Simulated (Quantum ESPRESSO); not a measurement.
LaCo5 under changes of volume

One of the cells (14.957 Å³/atom); the others are scaled copies at fixed shape and fractional positions:

```
La Co
1.0
     5.10900    0.00000    0.00000
    -2.55450    4.42452    0.00000
     0.00000    0.00000    3.97000
La Co
1 5
Direct
  0.00000 0.00000 0.00000
  0.00000 0.50000 0.50000
  0.50000 0.50000 0.50000
  0.50000 0.00000 0.50000
  0.66667 0.33333 0.00000
  0.33333 0.66667 0.00000
```

```yaml
Program: Quantum ESPRESSO 7.5
Functional: PBEsol
Potentials_or_basis: GBRV 1.5 PBEsol
Cutoff: 762 eV
Density_cutoff: 6095 eV
k_mesh: 6 × 6 × 7
Occupations: fermi-dirac, width 0.05 eV
Spin: collinear spin, ferromagnetic start
Starting_moments: "[0.0, 2.0, 2.0, 2.0, 2.0, 2.0] μB"
```

```tsv
volume (Å³/atom)	energy over the lowest point (meV/atom)	pressure (GPa)	moment (μB per cell)
14.059	0.00	-1.9	7.07
14.359	?	?	?
14.658	17.97	-7.5	7.16
14.957	34.36	-9.9	7.20
15.256	54.88	-12.0	7.26
15.555	78.99	-13.7	7.34
15.854	106.21	-15.4	7.41
```

What does the run at 14.359 Å³/atom give?

Energy over the lowest point 6.31 meV/atom; pressure -4.9 GPa; moment 7.12 μB per cell.

Worked out: A Birch-Murnaghan fit of order 3 (a polynomial in V^(-2/3)) to the other rows has its minimum at 13.90 Å³/atom, just outside them, with B0 = V·E''(V) = 165 GPa and B' = 5.2 at fixed shape and positions, which overstates the stiffness. It gives 6.29 meV/atom at 14.359 Å³/atom, against the run's 6.31, and -dE/dV = -4.9 GPa, against -4.9. A parabola through the other rows of the moment, of slope 0.135 μB per Å³/atom there, gives 7.11 μB, against the run's 7.12.

Energies are extrapolated to zero smearing.

Run times: 7 timed runs behind this (PBEsol single point; inputs of 6 atoms) needed 6.8 to 8 min of wall time each (median 7.6 min), on 2 MPI ranks of Arm Neoverse V2. Launch command: `OMP_NUM_THREADS=1 mpirun -n 2 pw.x -nk 2 -in pw.in > pw.out`. The hosts were shared with other jobs.
